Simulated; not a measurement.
## Pb: the effect of functional

The system is Pb.

```xyz
2
Lattice="3.0386 -1.7503 0.0000 3.0386 1.7503 0.0000 -2.1155 0.0000 6.0952" Properties=species:S:1:pos:R:3 pbc="T T T"
Pb    3.9848    0.0000    4.4269
Pb   -0.0230    0.0000    1.6683
```

This isn't the form of Pb at room conditions, which is fcc.

Alike in all runs:

| Property | Result |
| --- | --- |
| Program | unnamed code |
| Task | band structure |
| Potentials or basis | all-electron LAPW, scalar-relativistic |
| Basis error allowed | 0.001 eV/atom |
| k mesh | 9 × 9 × 5 |
| Occupations | fermi-dirac, width 0.05 eV |
| Spin | no spin polarisation |

| functional | cutoff | pressure (GPa) | largest force (eV/Å) |
| --- | --- | --- | --- |
| PBEsol | 174 eV (chosen from the basis error) | ? | ? |
| LDA | 175 eV (chosen from the basis error) | -3.2 | 0.18 |
| r2SCAN | 174 eV (chosen from the basis error) | -0.4 | 0.15 |

Problem. What does the run with functional PBEsol give?

Solution. Pressure -1.8 GPa; largest force 0.14 eV/Å.

Run times: 3 timed runs behind this (inputs of 2 atoms) took 25 to 28 s of wall time each, on one thread of AMD EPYC 7R43 (Zen 3) or Intel Xeon 6975P-C (Granite Rapids). The hosts were shared with other jobs. The program was a development build.
